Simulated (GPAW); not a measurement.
A run of GPAW 26.7.0 is set up as follows.

Contents of run.py:

```python
from ase import Atoms
from ase.filters import FrechetCellFilter
from ase.io import write
from ase.optimize import BFGS
from ase.units import GPa
from gpaw import GPAW, PW, setup_paths

setup_paths.insert(0, '.')

atoms = Atoms(['As', 'As', 'Ti', 'Ti'],
              cell=[[3.6801875022, 0.0, 0.0],
                    [-1.8400937511, 3.1871358676, 0.0],
                    [0.0, 0.0, 6.02366704]],
              scaled_positions=[[0.3333333333, 0.6666666667, 0.25],
                                [0.6666666667, 0.3333333333, 0.75],
                                [0.0, 0.0, 0.0],
                                [0.0, 0.0, 0.5]],
              pbc=True)

calc = GPAW(mode=PW(600),
            xc='PBEsol',
            kpts={'size': (6, 6, 3), 'gamma': True},
            occupations={'name': 'fermi-dirac', 'width': 0.05},
            nbands=33,
            convergence={'density': 1e-05, 'forces': 0.0001},
            maxiter=150,
            txt='gpaw.txt')
atoms.calc = calc
opt = BFGS(FrechetCellFilter(atoms, scalar_pressure=5 * GPa), trajectory='relax.traj', logfile='-')
done = opt.run(fmax=0.02, steps=60)
calc.write('gs.gpw')
write('result.traj', atoms)
print('Converged:', done)
print('Cell:', atoms.cell.cellpar().round(4))
print('Volume:', round(atoms.get_volume(), 4))
print(atoms.get_scaled_positions().round(5))
```

Potentials or basis: PAW data sets generated in the run's folder for this functional, pw.

Command:

```sh
$ gpaw-setup -f PBEsol As Ti
$ OMP_NUM_THREADS=1 python run.py
```

**Question.** Predict the band gap on the k mesh.

**Answer.** None (metal or under the smearing width).

**Question.** Estimate the relaxed cell.

**Answer.** a = 3.571 Å, b = 3.571 Å, c = 5.989 Å, α = 90.00°, β = 90.00°, γ = 120.00°.

**Question.** Estimate the space group after relaxing (to 0.05 Å).

**Answer.** P6_3/mmc (No. 194).

**Question.** Estimate the relaxed volume.

**Answer.** 16.54 Å³/atom.

The path:
```
step  energy change (eV)  largest force (eV/Å)  pressure (GPa)  volume (Å³)
   1              0.0000                0.0000           -3.47        70.65
   2             -0.0109                0.0000           -2.28        69.95
   3              0.0353                0.0000            5.60        66.04
   4              0.0259                0.0000            4.99        66.30
   5              0.0239                0.0000            4.86        66.35
   6              0.0161                0.0000            4.35        66.51
   7              0.0173                0.0000            4.38        66.44
   8              0.0237                0.0000            4.76        66.23
   9              0.0266                0.0000            4.96        66.14
```

Caveat: the real-space grid changes only in steps as the cell moves.

Time and hardware: the PBEsol cell relaxation behind this (4 atoms in its input) needed 8.5 min of wall time on one thread of Intel Xeon at 2.5 GHz (Skylake/Cascade Lake). The host was shared with other jobs, which can slow a run.
